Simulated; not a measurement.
**LaN under changes of volume**

One of the cells (18.666 Å³/atom); the others are scaled copies at fixed shape and fractional positions:

```
La N
1.0
     4.45848    0.00000    0.00000
     0.00000    4.45848    0.00000
     0.00000    0.00000    3.75611
La N
2 2
Direct
  0.00000 0.50000 0.73851
  0.50000 0.00000 0.26149
  0.00000 0.00000 0.00000
  0.50000 0.50000 0.00000
```

The cell comes from a database or a generator and needn't be the stable form of this composition.

* Program: an electronic-structure code
* Functional: LDA
* Potentials or basis: all-electron LAPW, scalar-relativistic
* Cutoff: 232 eV (chosen from the basis error)
* Basis error allowed: 0.002 eV/atom
* k mesh: 6 × 6 × 7
* Occupations: fermi-dirac, width 0.05 eV
* Spin: no spin polarisation

```csv
volume (Å³/atom),energy over the lowest point (meV/atom),pressure (GPa),gap on the mesh (eV),largest force (eV/Å)
17.546,0.00,0.3,1.62,0.530
17.919,2.37,-2.3,1.62,0.253
18.293,10.37,-4.6,1.62,0.003
18.666,23.44,-6.6,1.62,0.240
19.039,41.07,-8.5,1.57,0.461
19.413,?,?,?,?
19.786,88.18,-11.6,1.42,0.854
```

What does the run at 19.413 Å³/atom give?

Energy over the lowest point 62.81 meV/atom; pressure -10.1 GPa; gap on the mesh 1.49 eV; largest force 0.665 eV/Å.

Worked out: A Birch-Murnaghan fit of order 3 (a polynomial in V^(-2/3)) to the other rows has its minimum at 17.59 Å³/atom with B0 = V·E''(V) = 126 GPa and B' = 4.1 at fixed shape and positions, which overstates the stiffness. It gives 62.82 meV/atom at 19.413 Å³/atom, against the run's 62.81, and -dE/dV = -10.1 GPa, against -10.1. A parabola through the other rows of the gap, of slope -3.68 eV per unit of ln V there, gives 1.50 eV, against the run's 1.49.

Energies are extrapolated to zero smearing.

Caveats: spin-orbit coupling is left out, which moves the levels of the heavy elements; an odd mesh through Γ misses points on the zone boundary, where band edges often lie.

Cost: 7 timed runs behind this (LDA single point; inputs of 4 atoms) needed 18 to 20 s of wall time each (median 19 s), on 4 threads of Intel Xeon at 2.5 GHz (Skylake/Cascade Lake). Launch command: `dft run input.yaml --threads 4 --pin off --max-ram 12288MiB --backend cpu --events-out ev --progress --plain --runs-dir out`. The hosts were shared with other jobs. The program was a development build.
